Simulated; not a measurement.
The calculation used DFT PBE, scalar-relativistic, plane waves, PAW. Settings: cutoff 420 eV, Γ-centred meshes spaced at most about 0.3 Å⁻¹, and about 0.25 Å⁻¹ or finer for metals (2π included), Gaussian smearing. No spin polarisation.

These are static total energies at zero pressure.

Question: Order these relaxed structures of LuH2 by energy, lowest first, with the energy over the lowest of them.
1. Space group Fm-3m (No. 225), cubic, a = 5.020 Å. Lu is surrounded by 8 H at 2.17 Å; H is surrounded by 4 Lu at 2.17 Å and 6 H at 2.51 Å.
2. Space group P4/nmm (No. 129), tetragonal, a = 3.376 Å, c = 5.356 Å. Around Lu lie 5 H at 2.15–2.20 Å and 4 H at 2.42 Å; H on a site of symmetry -4m2 has 4 Lu at 2.20 Å and 8 H at 2.39–2.47 Å; around H on a site of symmetry 4mm lie 1 Lu at 2.15 Å, 4 Lu at 2.42 Å and 4 H at 2.47 Å.

Answer: 1 (0 meV/atom), 2 (203 meV/atom). Forms: cell 1 fluorite type, Fm-3m; cell 2 Cu2Sb type, P4/nmm. Counting H atoms around Lu (those within 1.25 times the shortest such distance or 1.15 times the sum of covalent radii; a plus sign parts nearer from farther groups): cell 1 has Lu 8; cell 2 has Lu 5+4. Origin: cell 1, reached from a cell as deposited in COD, among other starts; cell 2, invented.

With hydrogen, zero-point motion can shift such differences by 10 meV/atom or more. Cells relaxed within their symmetry can be saddle points. Some types were kept out of the candidates beforehand, so the set may lack a known form.
